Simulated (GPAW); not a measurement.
Crystal: SnS2 (Berndtite-2T).

```
Sn S
1.0
     3.63900    0.00000    0.00000
    -1.81950    3.15147    0.00000
     0.00000    0.00000    5.86800
Sn S
1 2
Cartesian
  0.0000 0.0000 0.0000
  1.8195 1.0505 4.4010
  0.0000 2.1010 1.4670
```

Base run:

* Program: GPAW 26.7.0
* Functional: PBE
* Potentials or basis: GPAW PAW data sets (gpaw-data 1.2.1)
* Cutoff: 450 eV
* Basis: pw
* k mesh: 7 × 7 × 4
* Occupations: fermi-dirac, width 0.01 eV
* Spin: no spin polarisation

Its results: band gap on the k mesh 1.47 eV, indirect (least direct gap 1.94 eV); pressure 3.2 GPa; largest force 0.218 eV/Å.

The run is repeated on the same cell with these changes: cutoff from 450 eV to 510 eV; k mesh from 7 × 7 × 4 to 5 × 5 × 3. What comes out?

Band gap on the k mesh 1.47 eV, indirect (least direct gap 1.98 eV); pressure 3.9 GPa; largest force 0.192 eV/Å.

Caveats: the cutoff is short for stress and forces, so pressures can be off by a GPa or more; spin-orbit coupling is left out, which moves the levels of the heavy elements; an odd mesh through Γ misses points on the zone boundary, where band edges often lie; this functional lacks dispersion, which binds the layers, so the pressure and a relaxed spacing across them are unreliable.

Cost: of two timed runs behind this (inputs of 3 atoms), the shorter needed 5 s of wall time and the longer 22 s, on one thread of AMD EPYC 9R45 (Zen 5) or Arm Neoverse V1. Of these: PBE single point, 22 s. The hosts were shared, so the times are rough.
